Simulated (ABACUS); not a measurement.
## RbCl under changes of volume

One of the cells (30.488 Å³/atom); the others are scaled copies at fixed shape and fractional positions:

```
Rb Cl
1.0
     3.93597    0.00000    0.00000
     0.00000    3.93597    0.00000
     0.00000    0.00000    3.93597
Rb Cl
1 1
Direct
  0.00000 0.00000 0.00000
  0.50000 0.50000 0.50000
```

Measurements of this composition are mostly on another form, of space group No. 225.

| Property | Result |
| --- | --- |
| Program | ABACUS 3.10.1 |
| Functional | PBE |
| Potentials or basis | PseudoDojo NC SR 0.4.1 PBE standard |
| Cutoff | 789 eV |
| Density cutoff | 3157 eV |
| Basis | plane waves |
| k mesh | 7 × 7 × 7 |
| Occupations | fermi-dirac, width 0.05 eV |
| Spin | no spin polarisation |

| volume (Å³/atom) | energy over the lowest point (meV/atom) | pressure (GPa) | gap on the mesh (eV) |
| --- | --- | --- | --- |
| 28.658 | 22.86 | 2.4 | 5.29 |
| 29.268 | 14.70 | 1.9 | 5.18 |
| 29.878 | ? | ? | ? |
| 30.488 | 4.17 | 0.9 | 4.99 |
| 31.098 | 1.41 | 0.5 | 4.90 |
| 31.707 | 0.07 | 0.2 | 4.82 |
| 32.317 | 0.00 | -0.1 | 4.74 |

**Question.** What does the run at 29.878 Å³/atom give?

**Answer.** Energy over the lowest point 8.54 meV/atom; pressure 1.4 GPa; gap on the mesh 5.08 eV.

Worked out: A Birch-Murnaghan fit of order 3 (a polynomial in V^(-2/3)) to the other rows has its minimum at 32.04 Å³/atom with B0 = V·E''(V) = 16.5 GPa and B' = 4.9. It gives 8.54 meV/atom at 29.878 Å³/atom, against the run's 8.54, and -dE/dV = 1.4 GPa, against 1.4. A straight line through the other rows of the gap, of slope -4.57 eV per unit of ln V, gives 5.09 eV, against the run's 5.08.

Energies are extrapolated to zero smearing.

Caveats: an odd mesh through Γ misses points on the zone boundary, where band edges often lie. Spin-orbit coupling on Rb is left out.

Timing: 7 timed runs behind this (PBE equation of state; inputs of 2 atoms) took 2.1 to 2.6 s of wall time each (median 2.5 s), on 4 MPI ranks of Intel Xeon 6975P-C (Granite Rapids). Launch command: `OMP_NUM_THREADS=1 mpirun -np 4 abacus > log`. The hosts were shared with other jobs.
